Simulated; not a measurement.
**Nuclear-site quantities of CdTe as the cell is scaled**

```
CELL_PARAMETERS angstrom
4.62467 0.00000 0.00000
-2.31233 4.00508 0.00000
0.00000 0.00000 10.49998
ATOMIC_POSITIONS crystal
Cd 0.00000 0.49363 0.66667
Cd 0.50637 0.50637 0.00000
Cd 0.49363 0.00000 0.33333
Te 0.00000 0.49712 0.16667
Te 0.50288 0.50288 0.50000
Te 0.49712 0.00000 0.83333
```

Atoms are numbered in the order listed.

The conventional cell has a = 4.625 Å, b = 4.625 Å, c = 10.500 Å, α = 90.00°, β = 90.00°, γ = 120.00°. Around Cd (atom 1) lie 4 Te at 2.89 to 2.91 Å. Te (atom 4) has 4 Cd at 2.89 to 2.91 Å as nearest neighbours.

The cell is the one relaxed in the Materials Project (mp-1492), not relaxed further here; entries there can be hypothetical.

No spin–orbit coupling, which matters for the heavy atoms here.

These are results of DFT, PBE, all-electron PAW with datasets made for the crystal, scalar-relativistic, not measurements.

The runs use a Γ-centred 9×9×4 k mesh, Fermi–Dirac smearing of 0.03 eV, cutoff 240 eV (chosen by the program for this cell), no spin polarisation.

The contact density is the mean electron density over the nuclear volume; its changes set Mössbauer isomer shifts. Changes below are taken from the unscaled cell, where it is 1.0359e+06 e/Å³ at Cd1, 1.46857e+06 e/Å³ at Te4.

| V/V(cell) | P (GPa) | Δρ(0) Cd1 (e/Å³) | Δρ(0) Te4 (e/Å³) |
| --- | --- | --- | --- |
| 0.9400 | 2.6 | ? | -3.29 |
| 0.9600 | 1.6 | ? | -2.22 |
| 0.9800 | 0.6 | 0.37 | -1.11 |
| 0.9900 | 0.2 | 0.18 | -0.55 |
| 1.0000 | -0.2 | 0.00 | 0.00 |
| 1.0100 | -0.5 | -0.17 | 0.53 |
| 1.0200 | -0.9 | -0.33 | 1.04 |
| 1.0400 | -1.5 | -0.61 | 2.00 |
| 1.0600 | -2.1 | ? | 2.92 |

(1) Fill in "Δρ(0) Cd1 (e/Å³)" for the row "1.0600".

(2) Fill in "Δρ(0) Cd1 (e/Å³)" for the row "0.9600".

(3) Fill in "Δρ(0) Cd1 (e/Å³)" for the row "0.9400".

The datasets are made afresh for each cell, so very small changes are uncertain. Scalar relativity leaves out the p1/2 density at heavy nuclei.

## Answers

(1) -0.84.

(2) 0.85.

(3) 1.44.

Timing: 9 timed runs behind this (inputs of 6 atoms) took 16 to 55 s of wall time each (median 32 s), on 2 threads of various Arm Neoverse and Intel Xeon processors. Launch command: `dft run input.yaml --threads 2 --pin off --max-ram 6144MiB --backend cpu --events-out ev --progress --plain --runs-dir out`. The hosts were shared, so the times are rough. The program was a development build.
